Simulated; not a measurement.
**BaRhO3: convergence with smearing width**

Input of the first run (smearing width 0.3 eV); the others differ in this setting and in those tied to it:

input.yaml

```yaml
crystal:
  lattice:
    - [4.094455, 0.0, 0.0]
    - [0.0, 4.094455, 0.0]
    - [0.0, 0.0, 4.094455]
  atoms:
    - { symbol: Ba, position: [0.003059, -0.001486, -0.000295] }
    - { symbol: Rh, position: [0.495616, 0.501615, 0.506856] }
    - { symbol: O, position: [0.512065, 0.494924, -0.004306] }
    - { symbol: O, position: [0.004727, 0.486613, 0.496572] }
    - { symbol: O, position: [0.490936, -0.007133, 0.506302] }
hamiltonian:
  xc: r2scan
  pseudopotentials: { kind: paw, source: jth }
kpoints:
  mp_grid: { grid: [5, 5, 5] }
scf:
  occupations: { method: gaussian, width: 0.3 }
output:
  forces: true
  stress: true
  eigenvalues: true
```

Potentials or basis: JTH PAW.

The run is started by

```console
$ dft run input.yaml --threads 2 --pin off --max-ram 5632MiB --backend cpu --events-out ev --progress --plain --runs-dir out
```

The cell isn't the ideal one: atoms moved at random, drawn with an rms of 0.05 Å.

The cell comes from a database or a generator and needn't be the stable form of this composition.

Hardware: 2 threads of Intel(R) Xeon(R) Platinum 8259CL CPU @ 2.50GHz (Skylake/Cascade Lake), on a shared host.

Q: The values tried are 0.3 eV, 0.2 eV, 0.15 eV, 0.1 eV, 0.05 eV, 0.025 eV, 0.01 eV, 0.005 eV, loosest first. From which on does the pressure stay within 0.1 GPa of the tightest run that finished?

A: From 0.05 eV on.

```csv
smearing width,"energy less the tightest run, at zero smearing (meV/atom)",pressure (GPa),largest force (eV/Å),SCF cycles,CPU time (s),peak memory (GiB)
0.3 eV,-6.19,-6.69,0.231,11,210,2.1
0.2 eV,-3.40,-6.97,0.216,12,210,2.1
0.15 eV,-2.17,-7.08,0.217,12,210,2.1
0.1 eV,-1.22,-7.17,0.219,12,230,2.1
0.05 eV,-0.25,-7.23,0.216,12,250,2.1
0.025 eV,0.00,-7.26,0.211,13,280,2.1
0.01 eV,-0.02,-7.29,0.208,16,270,2.1
0.005 eV,0.00,-7.29,0.207,18,260,2.1
```

Against the tightest run, the energy stays within 1 meV/atom from 0.05 eV on; the largest force stays within 0.005 eV/Å from 0.025 eV on. Narrower smearing needs a denser k mesh, so at a fixed mesh the narrowest width isn't the most accurate. The tightest run that finished is the yardstick and may itself not be fully converged.

Caveat, for the tightest run too: this barium file gives pressures and gaps apart from those of other sets; an odd number of electrons without spin polarisation forces a metal; a magnetic or distorted state may lie lower. Spin-orbit coupling is left out, which matters for the levels of Ba.
